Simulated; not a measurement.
Guessed and relaxed cells of LaP5

The cell of LaP5 is invented: species swapped into a database cell of HfPd5 (Cmmm, No. 65), with La on the Hf sites and P on the Pd sites. Lengths were set from tabulated atomic sizes, so they are only a guess.

start.cif

```cif
data_structure
_symmetry_space_group_name_H-M 'Cmmm'
_symmetry_Int_Tables_number 65
_cell_length_a 4.4653
_cell_length_b 13.1068
_cell_length_c 4.4589
_cell_angle_alpha 90.000
_cell_angle_beta 90.000
_cell_angle_gamma 90.000
_cell_volume 260.96
loop_
_atom_site_label
_atom_site_type_symbol
_atom_site_symmetry_multiplicity
_atom_site_Wyckoff_symbol
_atom_site_fract_x
_atom_site_fract_y
_atom_site_fract_z
_atom_site_occupancy
La1 La 2 a 0.00000 0.00000 0.00000 1
P1 P 4 i 0.50000 0.16342 0.00000 1
P2 P 2 c 0.50000 0.00000 0.50000 1
P3 P 4 j 0.00000 0.16583 0.50000 1
```

Computed with an electronic-structure code, DFT PBE, scalar-relativistic, plane waves, PAW. Cutoff 420 eV, Gaussian smearing, Γ-centred meshes. Cell and atoms relax first on a coarse mesh, the cell is then made exact in the group found at 0.06 to 0.08 Å, and last on a converged mesh; the steps can't lower the symmetry of their start. No spin polarisation.

end.cif

```cif
data_structure
_symmetry_space_group_name_H-M 'Cmmm'
_symmetry_Int_Tables_number 65
_cell_length_a 5.1023
_cell_length_b 12.1207
_cell_length_c 3.5110
_cell_angle_alpha 90.000
_cell_angle_beta 90.000
_cell_angle_gamma 90.000
_cell_volume 217.13
loop_
_atom_site_label
_atom_site_type_symbol
_atom_site_symmetry_multiplicity
_atom_site_Wyckoff_symbol
_atom_site_fract_x
_atom_site_fract_y
_atom_site_fract_z
_atom_site_occupancy
La1 La 2 a 0.00000 0.00000 0.00000 1
P1 P 4 i 0.50000 0.14255 0.00000 1
P2 P 2 c 0.50000 0.00000 0.50000 1
P3 P 4 j 0.00000 0.23296 0.50000 1
```

The symmetry stays Cmmm (No. 65). The volume per atom shrinks by 16.8 %, from 21.7 to 18.1 Å³. The shortest distance goes from 3.09 Å (P–P) to 2.31 Å (P–P).

```
Volume per atom                           : 18.09 Å³
Density                                   : 4.49 g/cm³
Energy over the elements                  : −0.32 eV/atom
Gap on the 8×8×10 mesh of the 6-atom cell : 0 eV (a metal)
```

The zero of energy is the elements' standard structures at the same level; no fitted shifts are applied. The references include black phosphorus.

The last run used Gaussian smearing of 0.10 eV. The reference form of P is held partly by dispersion forces, which this level lacks. A structure relaxed within its symmetry needn't be a true minimum. Another cell of the same search, in Cm, lies 18 meV/atom lower, so this cell isn't the stable form at this level. A cell as deposited in COD, relaxed alike (P2_1/m), lies 263 meV/atom below the lowest cell that the search refined.

Timing: 4 of the runs behind this (PBE cell relaxation; inputs of 6 to 12 atoms) took 2 to 20 min of wall time each, on one thread of Intel Xeon at 2.5 GHz (Skylake/Cascade Lake). Launch command: `dft run input.yaml --threads 1 --pin off --max-ram 2560MiB --backend cpu --events-out ev --progress --plain --runs-dir out`. The hosts were shared, and the program was a development build.
